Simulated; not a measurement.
## TiSi: the effect of functional

The system is TiSi.

```xyz
2
Lattice="1.7916 -2.0890 0.0000 1.7916 2.0890 0.0000 0.0000 0.0000 3.7525" Properties=species:S:1:pos:R:3 pbc="T T T"
Ti    1.7916    0.0000    0.0000
Si    0.0000    0.0000    1.8763
```

The cell comes from a database or a generator and needn't be the stable form of this composition.

The cell isn't the ideal one: volume scaled by 0.96.

Alike in all runs:

| Quantity | Value |
| --- | --- |
| Program | unnamed code |
| Task | single point |
| Potentials or basis | all-electron LAPW, scalar-relativistic |
| Basis error allowed | 0.001 eV/atom |
| k mesh | 10 × 10 × 7 |
| Occupations | fermi-dirac, width 0.05 eV |
| Spin | no spin polarisation |

Task: One run gave: pressure 1.4 GPa. Which functional did it use?
A. r2SCAN
B. PBEsol
C. LDA

Result: B.

```csv
functional,cutoff,pressure (GPa)
LDA,246 eV (chosen from the basis error),-2.4
PBEsol,246 eV (chosen from the basis error),1.4
r2SCAN,247 eV (chosen from the basis error),4.2
```

Wall-clock times with 2 atoms in the input: LDA single point, 10 s; PBEsol single point, 11 s; r2SCAN single point, 13 s. They ran on one thread of Intel Xeon Platinum 8488C (Sapphire Rapids). Each time covers all that its run computed. The hosts were shared, and the program was a development build.
